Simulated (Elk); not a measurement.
Runs of Elk 11.2.3 (patched build) on ZnS. It takes space group F-43m (No. 216, cubic). Conventional cell: a = 5.404 Å, b = 5.404 Å, c = 5.404 Å, α = 90.00°, β = 90.00°, γ = 90.00°. Around Zn (site symmetry -43m) lie 4 S at 2.34 Å. S (site symmetry -43m) is surrounded by 4 Zn at 2.34 Å. 

```csv
level,epspot,tforce,mixtype,beta0,metagga,gap on the mesh (eV)
PBEsol,1e-06,yes,-,-,-,(a)
PBE,1e-06,yes,-,-,-,2.11
TB-mBJ,-,-,1,0.15,yes,3.75
LDA,1e-06,yes,-,-,-,1.86
```

Alike in all rows: task band structure; potentials or basis APW+lo; no spin polarisation; cell as given; k mesh 9 × 9 × 9; smearing fermi-dirac 0.05 eV; rgkmax 8.

Problem. Fill in the values left out.

Solution. (a) 1.97.

Caveats: some core charge leaks from the spheres; this is a model potential without an energy functional, so only levels have meaning (some runs).

Cost: 4 timed runs behind this (inputs of 2 atoms) took 38 s to 3 min of wall time each, on 2 threads of Arm Neoverse V1. The hosts were shared, so the times are rough.
